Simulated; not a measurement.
A plane-wave DFT run (scalar-relativistic PAW potentials unless the input names others): input and command.

```yaml
crystal:
  lattice:
    - [0.0, 0.0, -6.6937949803]
    - [-6.3114157547, 0.0, -3.3468974902]
    - [0.0, 6.3114157547, -3.3468974902]
  atoms:
    - { symbol: Tl, position: [0.375, 0.5, 0.0] }
    - { symbol: Tl, position: [0.875, 0.5, 0.0] }
    - { symbol: Tl, position: [0.125, 0.0, 0.5] }
    - { symbol: Tl, position: [0.625, 0.0, 0.5] }
    - { symbol: Tl, position: [0.5, 0.0, 0.0] }
    - { symbol: Tl, position: [0.0, 0.0, 0.0] }
    - { symbol: Tl, position: [0.25, 0.5, 0.5] }
    - { symbol: Tl, position: [0.75, 0.5, 0.5] }
basis:
  ecutwfc: 420
kpoints:
  mp_grid: { grid: [8, 8, 8] }
hamiltonian:
  xc: pbe
scf:
  occupations: { method: gaussian, width: 0.1 }
  max_iter: 75
output:
  forces: true
  eigenvalues: true
  stress: true
relax:
  adjacent_minimum: "off"
  f_tol: 0.015
  max_steps: 60
  cell: { stress_tol: 0.15 }
total_charge: -6
```

```bash
dft run input.yaml --threads 1 --pin off --max-ram 2560MiB --backend cpu --events-out ev --progress --plain --runs-dir out
```

Abridged log:
```
The last accepted step is kept in <dir> (removed where the run ends without a failure and the disk answers)
Pseudopotentials: kind: paw
Pseudopotential: Tl, paw, valence charge 13, recommended cutoff 420 eV (normal)
Functional definition: PBE
Crystal: 8 atoms, lattice volume = 266.640 Å³
Basis set: ecut = 420 eV, 5167 PW (Γ), exchange–correlation on 90×96×96 points (8 copies of the dense FFT grid, shifted against one another)
Bands: 66, of which v1, the nominal top of the filled ones, is band 55 counted from 1 (54 counted from 0)
Symmetry: 64 space group operations
Space group: I41/amd (ITA 141), of the structure as read, at distance tolerance 6.4e-5 Å
k-points: 59 of 512
Initial density: superposition of atomic densities (neutral atoms scaled as one to the charged cell's electrons: chi_scale 0, normalization atom), corrected by the library's trained network
Initial wavefunctions: pseudopotential atomic-orbital guess
Functional: x = pbe(κ = 0.804, μ = 0.21951497), c = pbe(β = 0.06672455)
SCF iter   1: F=—  HF=-91517.730495 eV  |F-HF|=—  |Δ(HF+E_count)|=         —  Δρ=1.19e-1  dr2=4.69e1  ethr=1.77e-3  ⟨swp⟩=7.1  Hψ=17011  notcnv=0  defer=11
SCF iter   2: F=—  HF=-91502.192218 eV  |F-HF|=—  |Δ(HF+E_count)|=    1.55e1  Δρ=4.37e-2  dr2=8.09e0  ethr=1.77e-3  ⟨swp⟩=3.0  Hψ=8519  notcnv=0  defer=232
SCF iter   3: F=—  HF=-91499.271104 eV  |F-HF|=—  |Δ(HF+E_count)|=    2.92e0  Δρ=1.26e-2  dr2=6.11e-1  ethr=1.77e-3  ⟨swp⟩=2.9  Hψ=8000  notcnv=0  defer=231
SCF iter   4: F=—  HF=-91499.190325 eV  |F-HF|=—  |Δ(HF+E_count)|=   8.08e-2  Δρ=3.36e-3  dr2=2.89e-2  ethr=5.56e-4  ⟨swp⟩=2.0  Hψ=7326  notcnv=0  defer=231
SCF iter   5: F=—  HF=-91499.194371 eV  |F-HF|=—  |Δ(HF+E_count)|=   4.05e-3  Δρ=9.46e-4  dr2=3.35e-3  ethr=2.63e-5  ⟨swp⟩=2.9  Hψ=7310  notcnv=0  defer=231
SCF iter   6: F=—  HF=-91499.194810 eV  |F-HF|=—  |Δ(HF+E_count)|=   4.39e-4  Δρ=1.50e-4  dr2=6.43e-5  ethr=3.04e-6  ⟨swp⟩=2.0  Hψ=6911  notcnv=0  defer=231
SCF iter   7: F=—  HF=-91499.194783 eV  |F-HF|=—  |Δ(HF+E_count)|=   2.71e-5  Δρ=4.91e-5  dr2=7.23e-6  ethr=5.85e-8  ⟨swp⟩=2.0  Hψ=4771  notcnv=0  defer=231
SCF iter   8: F=—  HF=-91499.194783 eV  |F-HF|=—  |Δ(HF+E_count)|=   1.12e-8  Δρ=5.91e-6  dr2=1.14e-7  ethr=6.57e-9  ⟨swp⟩=2.0  Hψ=6896  notcnv=0  defer=231
   ...
SCF iter   3: F=—  HF=-91488.668862 eV  |F-HF|=—  |Δ(HF+E_count)|=   2.80e-5  Δρ=2.89e-5  dr2=2.08e-6  ethr=1.47e-7  ⟨swp⟩=2.2  Hψ=6897  notcnv=0
SCF iter   4: F=—  HF=-91488.668853 eV  |F-HF|=—  |Δ(HF+E_count)|=   8.98e-6  Δρ=9.72e-6  dr2=3.15e-7  ethr=1.89e-9  ⟨swp⟩=2.4  Hψ=6762  notcnv=0
SCF iter   5: F=-91488.668853 eV  HF=-91488.668853 eV  |F-HF|=9.60e-10  |Δ(HF+E_count)|=   1.20e-8  Δρ=1.67e-6  dr2=7.45e-9  ethr=7.68e-11  ⟨swp⟩=5.0  Hψ=12714  notcnv=0
SCF 4 converged in 5 iterations: F = -91488.668853 eV  dr2 = 7.45e-9
relax step   4: F+E_penalty+E_count = -91488.66885259 eV  Δ(F+E_penalty+E_count) = +8.760e-2 eV  max|allowed force component| = 4.272e-17 eV/Å  Δτ_max = 0.0000 Å  P = +0.002 GPa  Ω = 234.971 Å³  energy of the carried Pulay correction = +9.814e-3 eV  (5 SCF iters, dr2 threshold 8.45e-8 eV, accepted)
Initial wavefunctions: pseudopotential atomic-orbital guess (no wavefunctions were taken with the density)
SCF iter   1: F=—  HF=-91488.660269 eV  |F-HF|=—  |Δ(HF+E_count)|=         —  Δρ=2.12e-4  dr2=1.76e-5  ethr=2.74e-8  ⟨swp⟩=3.1  Hψ=27260  notcnv=0
SCF iter   2: F=—  HF=-91488.660279 eV  |F-HF|=—  |Δ(HF+E_count)|=   1.01e-5  Δρ=1.11e-4  dr2=4.08e-6  ethr=1.60e-8  ⟨swp⟩=2.1  Hψ=7146  notcnv=0
SCF iter   3: F=—  HF=-91488.660285 eV  |F-HF|=—  |Δ(HF+E_count)|=   6.26e-6  Δρ=1.55e-5  dr2=1.37e-7  ethr=3.71e-9  ⟨swp⟩=2.0  Hψ=7145  notcnv=0
SCF iter   4: F=—  HF=-91488.660286 eV  |F-HF|=—  |Δ(HF+E_count)|=   1.54e-7  Δρ=6.85e-7  dr2=1.42e-9  ethr=1.24e-10  ⟨swp⟩=2.6  Hψ=7282  notcnv=0
SCF iter   5: F=-91488.660286 eV  HF=-91488.660286 eV  |F-HF|=7.28e-11  |Δ(HF+E_count)|=  7.28e-11  Δρ=2.72e-7  dr2=1.78e-10  ethr=1.00e-12  ⟨swp⟩=5.8  Hψ=13211  notcnv=0
SCF 5 converged in 5 iterations: F = -91488.660286 eV  dr2 = 1.78e-10
SCF converged after 5 iterations
Free energy (F): -91488.660286 eV
Harris-Foulkes:  -91488.660286 eV  (|F-HF|=7.28e-11)
Internal energy: -91488.634967 eV  (E = F + TS)
E sigma→0 (E₀):  -91488.647626 eV
Entropy (-TS):   -0.025318 eV (-3.165 meV/atom)
Fermi energy:    11.003391 eV
--- Forces (eV/Å), atoms counted from 1 ---
  atom   1  Tl     0.00000000     0.00000000     0.00000000
  atom   2  Tl     0.00000000     0.00000000     0.00000000
  atom   3  Tl     0.00000000     0.00000000     0.00000000
  atom   4  Tl     0.00000000     0.00000000     0.00000000
  atom   5  Tl     0.00000000     0.00000000     0.00000000
  atom   6  Tl     0.00000000     0.00000000     0.00000000
  atom   7  Tl     0.00000000     0.00000000     0.00000000
  atom   8  Tl     0.00000000     0.00000000     0.00000000
--- Stress (GPa, compression-positive) ---
        0.024268       0.000000       0.000000
        0.000000       0.024268       0.000000
        0.000000       0.000000      -0.100338
  P = ⅓ Tr σ = -0.0173 GPa (-0.173 kbar)
--- Relaxed structure (4 steps of the walk, 4 accepted, 1 SCFs on fresh bases) ---
  F+E_penalty+E_count = -91488.66028551 eV   max|allowed force component| = 3.534e-17 eV/Å   (the final SCF, on the basis selected at the relaxed cell)
  cell:  # Å, volume = 234.9707 Å³
    - [0.0, 0.0, -6.52456161]
    - [-6.00110406, 0.0, -3.26228080]
    - [0.0, 6.00110406, -3.26228080]
  atoms:
    - { symbol: Tl, position: [0.37499999, 0.5, 0.0] }
    - { symbol: Tl, position: [0.87499999, 0.49999999, 0.0] }
    - { symbol: Tl, position: [0.125, 0.0, 0.5] }
    - { symbol: Tl, position: [0.62499999, 0.0, 0.49999999] }
    - { symbol: Tl, position: [0.49999999, 0.0, 0.0] }
    - { symbol: Tl, position: [0.0, 0.0, 0.0] }
    - { symbol: Tl, position: [0.25000000, 0.5, 0.49999999] }
    - { symbol: Tl, position: [0.74999999, 0.5, 0.49999999] }
```

Question: What is wrong with this input?

Answer: The fault is a net charge on a solid that should be neutral, 6 electrons a cell too many, offset by a uniform background, so that energy and pressure hang on that convention (total_charge: not typed → -6, the first being the value of the sound run). Setting it back cures it. The run converged all the same, with a total energy on another zero, a relaxed volume of 29.37 Å³/atom, pressure -0.02 GPa (with the neutralising background of the charged cell), largest force 0.000 eV/Å, no gap on the mesh, so convergence alone doesn't show that an input is right. A reference run from the same start on usual settings converged, and the end of its own relaxation has a relaxed volume of 33.33 Å³/atom, pressure 0.00 GPa, largest force 0.000 eV/Å, no gap on the mesh.

Time: 2.2 min on 1 thread of Intel(R) Xeon(R) 6975P-C (Granite Rapids), with other jobs on the host, peak memory 0.94 GiB.